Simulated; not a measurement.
## Moments of Co₂N against volume

Level of theory: DFT PBE, scalar-relativistic, plane waves, PAW.

```xyz
6
Lattice="4.4295 0.0000 0.0000 0.0000 4.6959 0.0000 0.0000 0.0000 2.9095" Properties=species:S:1:pos:R:3 pbc="T T T"
Co    3.2734    3.1698    0.0000
Co    1.0587    3.8741    1.4547
Co    1.1561    1.5262    0.0000
Co    3.3709    0.8218    1.4547
N     0.0000    0.0000    0.0000
N     2.2148    2.3480    1.4547
```

```json
{
 "plane-wave cutoff": "420 eV",
 "Γ-centred k-mesh": "8×8×12",
 "occupation rule": "Gaussian smearing, 0.1 eV",
 "list of starting moments (μB, in atom order)": "4.5 4.5 4.5 4.5 0 0",
 "check for lower electronic states after the SCF": "off"
}
```

The cell is scaled evenly at fixed fractional positions, V₀ being the volume of the cell shown; start: large parallel starting moments. The states are those that the runs reached from these starts; a lower one can exist. Energies are extrapolated to zero smearing.

Site moments are spin moments in atom-centred spheres that scale with the neighbour distance.

```json
{"V/V₀": "1.000", "E above lowest (meV/atom)": "0.0", "P (GPa)": "-21.6", "cell moment (μB)": "0.70", "site moments (μB)": "Co +0.17 (×4)"}
{"V/V₀": "1.057", "E above lowest (meV/atom)": "91.3", "P (GPa)": "-29.2", "cell moment (μB)": "1.18", "site moments (μB)": "Co +0.30 (×4)"}
{"V/V₀": "1.132", "E above lowest (meV/atom)": "246.7", "P (GPa)": "-35.6", "cell moment (μB)": "1.59", "site moments (μB)": "Co +0.40 (×4)"}
{"V/V₀": "1.226", "E above lowest (meV/atom)": "467.6", "P (GPa)": "-28.1", "cell moment (μB)": "8.25", "site moments (μB)": "Co +1.91 (×4), N +0.21 (×2)"}
```

Cost: 4 runs of about 12 core-minutes in all, on Arm Neoverse V1 (shared hosts).